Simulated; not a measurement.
Set up this calculation, as the native input.

| Item | Value |
| --- | --- |
| Task | relaxation of cell and atoms |
| Functional | PBEsol |
| Dispersion | D4 |
| Potentials or basis | built-in PAW |
| Cutoff | 420 eV (not typed: the program's choice for these potentials) |
| k mesh | 7 × 7 × 5 |
| Occupations | fermi-dirac, width 0.05 eV |
| Spin | no spin polarisation |

Crystal: Zn2SeS.

```
Se Zn S
1.0
     3.90929    0.00000    0.00000
     0.00000    3.90929    0.00000
     0.00000    0.00000    5.52212
Se Zn S
1 2 1
Direct
  0.00000 0.00000 0.50000
  0.00000 0.50000 0.23694
  0.50000 0.00000 0.76306
  0.50000 0.50000 0.00000
```

The cell comes from a database or a generator and needn't be the stable form of this composition.

These files were run (other wordings do the same):

input.yaml

```yaml
crystal:
  lattice:
    - [3.90928706, 0.0, 0.0]
    - [0.0, 3.90928706, 0.0]
    - [0.0, 0.0, 5.52211514]
  atoms:
    - { symbol: Se, position: [0.0, 0.0, 0.5] }
    - { symbol: Zn, position: [0.0, 0.5, 0.23693637] }
    - { symbol: Zn, position: [0.5, 0.0, 0.76306363] }
    - { symbol: S, position: [0.5, 0.5, 0.0] }
hamiltonian:
  xc: pbesol
  pseudopotentials: { kind: paw }
  dispersion: d4
kpoints:
  mp_grid: { grid: [7, 7, 5] }
scf:
  occupations: { method: fermi_dirac, width: 0.05 }
output:
  forces: true
  stress: true
  eigenvalues: true
  write_density: true
  write_potential: true
  elf: true
  volumetric_format: npy
relax:
  f_tol: 0.01
  max_steps: 40
  cell: { stress_tol: 0.05 }
```

Potentials or basis: built-in PAW.

The run is started by

```bash
$ dft run input.yaml --threads 2 --pin off --max-ram 5632MiB --backend cpu --events-out ev --progress --plain --runs-dir out
```

Results of the run:

```json
{
  "Relaxed volume": "20.35 Å³/atom",
  "Relaxed cell": "a = 3.862 Å, b = 3.862 Å, c = 5.459 Å, α = 90.00°, β = 90.00°, γ = 90.00°",
  "Space group after relaxing (to 0.05 Å)": "P-4m2 (No. 115)",
  "Energy gained by relaxing": "6.0 meV/atom",
  "Ionic steps": "5",
  "Pressure after relaxing": "0.0 GPa",
  "Band gap on the k mesh": "1.62 eV, direct"
}
```

Caveat: odd divisions of the mesh miss points on the zone boundary, where band edges often lie, so the gap on the mesh can be too wide; the plane-wave basis is chosen anew once the cell has moved, so the energies of steps on either side of that aren't comparable; the PAW data sets come from PBE, with cores solved anew for the run's functional, which leaves a small shift of forces and pressure.

Wall time 7.1 s on 2 threads of AMD EPYC 9R45 96-Core Processor (Zen 5) (shared host), peak memory 0.47 GiB.
